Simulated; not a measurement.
Input and command of a calculation (plane waves; scalar-relativistic PAW potentials unless the input names others):

```yaml
crystal:
  lattice:
    - [0.0, 2.1150035321, 2.1150035321]
    - [2.1150035321, 0.0, 2.1150035321]
    - [2.1150035321, 2.1150035321, 0.0]
  atoms:
    - { symbol: Al, position: [0.5, 0.5, 0.5] }
    - { symbol: "N", position: [0.0, 0.0, 0.0] }
basis:
  ecutwfc: 420
kpoints:
  mp_grid: { grid: [10, 10, 10] }
hamiltonian:
  xc: pbe
scf:
  occupations: { method: fixed }
  max_iter: 80
output:
  forces: true
  eigenvalues: true
  stress: true
```

```bash
dft run input.yaml --threads 1 --pin off --max-ram 1331MiB --backend cpu --events-out ev --progress --plain --runs-dir out
```

Abridged log:
```
Pseudopotentials: kind: paw
Pseudopotential: Al, paw, valence charge 3, recommended cutoff 420 eV (normal)
Pseudopotential: N, paw, valence charge 5, recommended cutoff 420 eV (normal)
Functional definition: PBE
Crystal: 2 atoms, lattice volume = 18.922 Å³
Basis set: ecut = 420 eV, 339 PW (Γ), exchange–correlation on 40×40×40 points (8 copies of the dense FFT grid, shifted against one another)
Bands: 8, of which v1, the nominal top of the filled ones, is band 4 counted from 1 (3 counted from 0)
Symmetry: 48 space group operations
Space group: Fm-3m (ITA 225), of the structure as read, at distance tolerance 2.7e-5 Å
k-points: 47 of 1000
Initial density: superposition of atomic densities (neutral atoms: chi_scale 0, normalization atom), corrected by the library's trained network
Initial wavefunctions: pseudopotential atomic-orbital guess
Functional: x = pbe(κ = 0.804, μ = 0.21951497), c = pbe(β = 0.06672455)
SCF iter   1: F=—  HF=-923.753778 eV  |F-HF|=—  |Δ(HF+E_count)|=         —  Δρ=1.10e-3  dr2=6.15e-5  ethr=1.77e-3  ⟨swp⟩=4.1  Hψ=2323  notcnv=0  defer=70
SCF iter   2: F=—  HF=-923.753818 eV  |F-HF|=—  |Δ(HF+E_count)|=   4.03e-5  Δρ=5.33e-4  dr2=1.58e-5  ethr=7.68e-7  ⟨swp⟩=2.0  Hψ=919  notcnv=0  defer=74
SCF iter   3: F=—  HF=-923.753865 eV  |F-HF|=—  |Δ(HF+E_count)|=   4.68e-5  Δρ=3.48e-4  dr2=1.99e-5  ethr=1.98e-7  ⟨swp⟩=2.0  Hψ=570  notcnv=0  defer=92
SCF iter   4: F=—  HF=-923.753859 eV  |F-HF|=—  |Δ(HF+E_count)|=   5.60e-6  Δρ=4.70e-5  dr2=3.12e-7  ethr=1.98e-7  ⟨swp⟩=2.4  Hψ=528  notcnv=0  defer=92
SCF iter   5: F=-923.753859 eV  HF=-923.753859 eV  |F-HF|=4.10e-10  |Δ(HF+E_count)|=   6.80e-8  Δρ=5.31e-6  dr2=3.30e-9  ethr=3.90e-9  ⟨swp⟩=2.3  Hψ=518  notcnv=0  defer=91
SCF iter   6: F=-923.753859 eV  HF=-923.753859 eV  |F-HF|=1.08e-10  |Δ(HF+E_count)|=   1.21e-9  Δρ=1.02e-6  dr2=1.51e-10  ethr=4.13e-11  ⟨swp⟩=3.8  Hψ=1997  notcnv=0
SCF 1 converged in 6 iterations: F = -923.753859 eV  dr2 = 1.51e-10
SCF converged after 6 iterations
Free energy (F): -923.753859 eV
Harris-Foulkes:  -923.753859 eV  (|F-HF|=1.08e-10)
Internal energy: -923.753859 eV  (E = F + TS)
E sigma→0 (E₀):  -923.753859 eV
Fermi energy:    9.405005 eV
--- Forces (eV/Å), atoms counted from 1 ---
  atom   1  Al     0.00000000     0.00000000     0.00000000
  atom   2  N      0.00000000     0.00000000     0.00000000
--- Stress (GPa, compression-positive) ---
      -22.975775       0.000000       0.000000
        0.000000     -22.975775       0.000000
        0.000000       0.000000     -22.975775
  P = ⅓ Tr σ = -22.9758 GPa (-229.758 kbar)
```

One setting here is unusual or wrong in general: fixed occupations typed without regard to the gap (scf.occupations: {"method": "gaussian", "width": 0.02} → {"method": "fixed"}). For this cell it did little harm to the result: the run converged in 6 SCF iterations (reference: 6) with an energy at zero smearing within 0.01 meV/atom of the reference's, pressure -22.98 GPa, largest force 0.000 eV/Å, gap on the mesh 3.39 eV. A reference run from the same start on usual settings converged with pressure -22.98 GPa, largest force 0.000 eV/Å, gap on the mesh 3.39 eV.

Of two timed runs behind this (inputs of 2 atoms), the shorter took 1.8 s of wall time and the longer 2.5 s, on one thread (processor not recorded). Of these: PBE single point, 2.5 s. The program was a development build.
